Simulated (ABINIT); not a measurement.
SiC (Moissanite 3C): single point with BLYP

**Measured values to compare with.**

From “Insight into the structural, elastic and electronic properties of a new orthorhombic 6O-SiC polytype”, 2020, pmc:7200658, for a bulk crystal of SiC: band gap 2.4 eV (indirect).

Crystal: SiC (Moissanite 3C).

```
Si C
1.0
     0.00000    2.17900    2.17900
     2.17900    0.00000    2.17900
     2.17900    2.17900    0.00000
Si C
1 1
Direct
  0.00000 0.00000 0.00000
  0.75000 0.75000 0.75000
```

```json
{
  "Program": "ABINIT 10.8.3 (patched build)",
  "Task": "single point",
  "Functional": "BLYP",
  "Potentials or basis": "JTH PAW PBE v2.0",
  "Cutoff": "626 eV",
  "k mesh": "10 × 10 × 10",
  "Occupations": "fermi-dirac, width 0.05 eV",
  "Spin": "no spin polarisation"
}
```

| Quantity | Value |
| --- | --- |
| Pressure | 8.1 GPa |
| Band gap on the k mesh | 1.70 eV, indirect (least direct gap 4.85 eV) |
| Valence electrons inside the program's atomic spheres | Si 1.71; C 2.60 |

Levels at points of the mesh, in eV from the valence-band top:
| k point | band 2 | band 3 | band 4 | band 5 | band 6 | band 7 |
| --- | --- | --- | --- | --- | --- | --- |
| (0.00, 0.00, 0.00) | 0.00 | 0.00 | 0.00 | 6.36 | 7.35 | 7.35 |
| (0.50, 0.00, 0.00) | -8.41 | -1.06 | -1.06 | 5.54 | 7.41 | 7.41 |
| (0.50, 0.50, 0.00) | -7.75 | -3.15 | -3.15 | 1.70 | 4.53 | 14.13 |

It took 11 s on 1 thread of Arm Neoverse V2, with other jobs on the host, peak memory 0.09 GiB.

A measured gap of SiC is 2.4 eV (indirect; quoted in “Insight into the structural, elastic and electronic properties of a new orthorhombic 6O-SiC polytype”, 2020, pmc:7200658); the calculated 1.70 eV misses it by -0.70 eV. The value is that of BLYP on a finite k mesh, which can miss the band edges, without temperature or zero-point motion. Semilocal functionals fall short of measured gaps as a rule.

Caveat: the PAW data sets were made with another functional, which shifts forces and pressure a little.
